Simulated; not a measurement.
Working through an equation of state with a fit of AlPt₃, space group Pm-3m

With the program through its Python package.

The cells in order, each with its output:

In [1]:
```python
import dft
import numpy as np
from scipy.optimize import curve_fit
```

In [2]:
```python
params = {
    "sigma": 0.01,
    "xc": "pbesol",
    "scf_tol": 1e-05,
    "max_iterations": 100,
    "kmesh": (6, 6, 6),
}
```

In [3]:
```python
VECTORS = np.array([
    [3.889932, 0.0, 0.0],
    [0.0, 3.889932, 0.0],
    [0.0, 0.0, 3.889932],
])
SITES = [
    ("Al", [0.0, 0.0, 0.0]),
    ("Pt", [0.0, 0.5, 0.5]),
    ("Pt", [0.5, 0.5, 0.0]),
    ("Pt", [0.5, 0.0, 0.5]),
]
```

In [4]:
```python
def crystal_on(cell):
    crystal = dft.Crystal(lattice=dft.Lattice.of(cell))
    for symbol, position in SITES:
        crystal = crystal.atom(symbol, position)
    return crystal
```

In [5]:
```python
def vinet(v, e0, v0, b0, b1):
    eta = (v / v0) ** (1 / 3)
    return e0 + 2 * b0 * v0 / (b1 - 1) ** 2 * (2 - (5 + 3 * b1 * (eta - 1) - 3 * eta) * np.exp(-1.5 * (b1 - 1) * (eta - 1)))
```

In [6]:
```python
# scale the volume, keep shape and fractions
volumes, energies, pressures = [], [], []
for scale in np.linspace(0.95, 1.07, 5):
    cell = VECTORS * scale ** (1 / 3)
    base = (
        crystal_on(cell).calculation()
        .basis(24 * dft.Ha, xc_grid=1)
        .occupations(dft.OccupationsMethod.METHFESSEL_PAXTON, width=params["sigma"])
        .functional(params["xc"])
        .scf(tolerance=params["scf_tol"], max_iterations=params["max_iterations"], algorithm="density_mixing")
        .kpoints(*params["kmesh"])
        .stress()
    )
    data = base.run().report
    volumes.append(abs(np.linalg.det(cell)) / len(SITES))
    energies.append(data["free_energy_ev"] / len(SITES))
    pressures.append(np.trace(data["stress_gpa"]) / 3)
    print(f"V = {volumes[-1]:8.4f} A^3/atom  F = {energies[-1]:.5f} eV/atom  P = {pressures[-1]:8.3f} GPa")
```
```text
DeckWarning: output.stress: scf.convergence.dr2_threshold = 1e-5 eV is looser than the 4e-10 eV advised for a printed stress (1e-10 eV for each atom of the cell: 4). What an SCF threshold leaves in a stress goes as its square root, and in the free energy as [...]
V =  13.9794 A^3/atom  F = -9419.68457 eV/atom  P =   10.953 GPa
V =  14.4209 A^3/atom  F = -9419.70211 eV/atom  P =    2.041 GPa
V =  14.8623 A^3/atom  F = -9419.69721 eV/atom  P =   -5.367 GPa
V =  15.3038 A^3/atom  F = -9419.67368 eV/atom  P =  -11.519 GPa
V =  15.7453 A^3/atom  F = -9419.63475 eV/atom  P =  -16.521 GPa
```

In [7]:
```python
guess = (min(energies), volumes[int(np.argmin(energies))], 0.5, 4.5)
(e0, v0, b0, b1), _ = curve_fit(vinet, np.array(volumes), np.array(energies), p0=guess, maxfev=20000)
print(f"Vinet fit: V0 = {v0:.4f} A^3/atom, B0 = {160.21766 * b0:.1f} GPa, B1 = {b1:.2f}")
print("largest residual", round(1000 * float(np.abs(vinet(np.array(volumes), e0, v0, b0, b1) - energies).max()), 3), "meV/atom")
```
```text
Vinet fit: V0 = 14.5346 A^3/atom, B0 = 254.9 GPa, B1 = 5.11
largest residual 0.002 meV/atom
```

A third-order Birch-Murnaghan fit through the 5 points (the script's own form differs a little) has its minimum at 14.53 Å³ an atom, 1.2 % below the typed cell, with a bulk modulus of 255 GPa and dB/dP = 5.2. From that minimum the energy rises by 18.3 meV an atom on the compressed side and 68.1 meV on the expanded side.

What to keep in mind:
- The settings weren't tested for convergence.
- The mesh is modest for a metal, so energies can be off by several to tens of meV an atom and pressures by half a GPa or more; differences at equal mesh fare better.
- Pressure is positive in compression.
- Spin-orbit coupling, which matters for elements this heavy, is left out.
- The structure comes from a database of computed cells and needn't be a stable or known phase.
- Warnings are shown shortened and without file and line.
- The whole script took 14 s on 1 thread of Arm Neoverse V2, on a shared host, peak memory 0.49 GiB.

(Lines on the test bed's own set-up are left out of the output.)
